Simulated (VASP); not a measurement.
Write the native input for VASP 6.6.1 that does the following.

| Item | Value |
| --- | --- |
| Task | band structure |
| Functional | SCAN |
| Potentials or basis | VASP PAW PBE potentials, release 64 (Pb_d, Ru_pv, O) |
| Cutoff | 520 eV |
| k mesh | 5 × 5 × 5 |
| Occupations | fermi-dirac, width 0.05 eV |
| Spin | no spin polarisation |
| Further INCAR settings | ALGO = Normal; EDIFF = 1e-06; NBANDS = 31 |

The structure of RuPbO3 lies in POSCAR:

```
RuPbO3
1.0
    4.0001430000      0.0000000000      0.0000000000
    0.0000000000      4.0001430000      0.0000000000
    0.0000000000      0.0000000000      4.0001430000
Pb Ru O
1 1 3
Direct
    0.5000000000      0.5000000000      0.5000000000
    0.0000000000      0.0000000000      0.0000000000
    0.5000000000      0.0000000000      0.0000000000
    0.0000000000      0.5000000000      0.0000000000
    0.0000000000      0.0000000000      0.5000000000
```

The cell comes from a database or a generator and needn't be the stable form of this composition.

The input as run:

INCAR

```
SYSTEM = RuPbO3
ALGO = Normal
EDIFF = 1E-6
ENCUT = 520
ISIF = 2
ISMEAR = -1
LASPH = .True.
LCHARG = .False.
LMAXMIX = 4
LMIXTAU = .True.
LREAL = .False.
LWAVE = .False.
METAGGA = SCAN
NBANDS = 31
NELM = 80
PREC = Accurate
SIGMA = 0.05
```

KPOINTS

```
k-points
0
Gamma
  5 5 5
  0 0 0
```

KPOINTS_OPT

```
path GXMGRX,MR
15
line-mode
reciprocal
 0.0000000000  0.0000000000  0.0000000000  G
 0.0000000000  0.5000000000  0.0000000000  X

 0.0000000000  0.5000000000  0.0000000000  X
 0.5000000000  0.5000000000  0.0000000000  M

 0.5000000000  0.5000000000  0.0000000000  M
 0.0000000000  0.0000000000  0.0000000000  G

 0.0000000000  0.0000000000  0.0000000000  G
 0.5000000000  0.5000000000  0.5000000000  R

 0.5000000000  0.5000000000  0.5000000000  R
 0.0000000000  0.5000000000  0.0000000000  X

 0.5000000000  0.5000000000  0.0000000000  M
 0.5000000000  0.5000000000  0.5000000000  R
```

Potentials or basis: VASP PAW PBE potentials, release 64 (Pb_d, Ru_pv, O).

Command:

```bash
$ cat potpaw_PBE.64/Pb_d/POTCAR potpaw_PBE.64/Ru_pv/POTCAR potpaw_PBE.64/O/POTCAR > POTCAR
$ mpirun -np 1 vasp_std > vasp.out
```

Results of the run:

The pressure is -7.8 GPa and the band gap along the path is none (metal or under the smearing width).

Caveat: the PAW data sets were made with another functional, which shifts forces and pressure a little; spin-orbit coupling is left out, which moves the levels of the heavy elements.

Run time: 7.5 min on 1 thread of Intel(R) Xeon(R) Platinum 8375C CPU @ 2.90GHz (Ice Lake), on a shared host, peak memory 0.18 GiB.
